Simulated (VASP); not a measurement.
Crystal: HfGeS.

```xyz
6
Lattice="3.6100 0.0000 0.0000 0.0000 3.6100 0.0000 0.0000 0.0000 7.9400" Properties=species:S:1:pos:R:3 pbc="T T T"
Hf    1.8050    0.0000    5.7565
Hf    0.0000    1.8050    2.1835
Ge    1.8050    1.8050    0.0000
Ge    0.0000    0.0000    0.0000
S     1.8050    0.0000    3.0410
S     0.0000    1.8050    4.8990
```

```yaml
Program: VASP 6.6.1
Task: single point
Functional: PBE
Potentials_or_basis: VASP PAW PBE potentials, release 64 (Hf_pv, Ge_d, S)
Cutoff: 520 eV
k_mesh: 7 × 7 × 4
Occupations: fermi-dirac, width 0.05 eV
Spin: no spin polarisation
```

On this cell: pressure 2.2 GPa; largest force 0.177 eV/Å; band gap on the k mesh none (metal or under the smearing width).

The same run follows on a disturbed copy (atoms moved at random, drawn with an rms of 0.05 Å):

```xyz
6
Lattice="3.6100 0.0000 0.0000 0.0000 3.6100 0.0000 0.0000 0.0000 7.9400" Properties=species:S:1:pos:R:3 pbc="T T T"
Hf    1.7943   -0.0320    5.7580
Hf    0.0326    1.7656    2.1876
Ge    1.7717    1.7380   -0.0578
Ge   -0.0362    0.0058    0.0429
S     1.7852    0.0165    3.0258
S     0.0071    1.7895    4.9368
```

What does the disturbed cell give?

The energy (extrapolated to zero smearing) moves by +10.3 meV/atom; pressure 2.5 GPa; largest force 0.717 eV/Å; band gap on the k mesh none (metal or under the smearing width).

Forces in eV/Å, atoms in the order of the input:
```
Hf   0.028 -0.056 -0.094
Hf  -0.402  0.420  0.024
Ge   0.149  0.511  0.480
Ge   0.075 -0.525 -0.259
S    0.299 -0.360  0.039
S   -0.150  0.010 -0.191
```

Stress tensor (GPa, compression positive):
```
 2.05 -0.12 -0.15
-0.12  3.05  0.37
-0.15  0.37  2.41
```

Cost: of two timed runs behind this (PBE single point; inputs of 6 atoms), the shorter took 66 s of wall time and the longer 4.5 min, on one MPI rank of AMD EPYC 9R45 (Zen 5). Launch command: `mpirun -np 1 vasp_std > vasp.out`. The hosts were shared, so the times are rough.
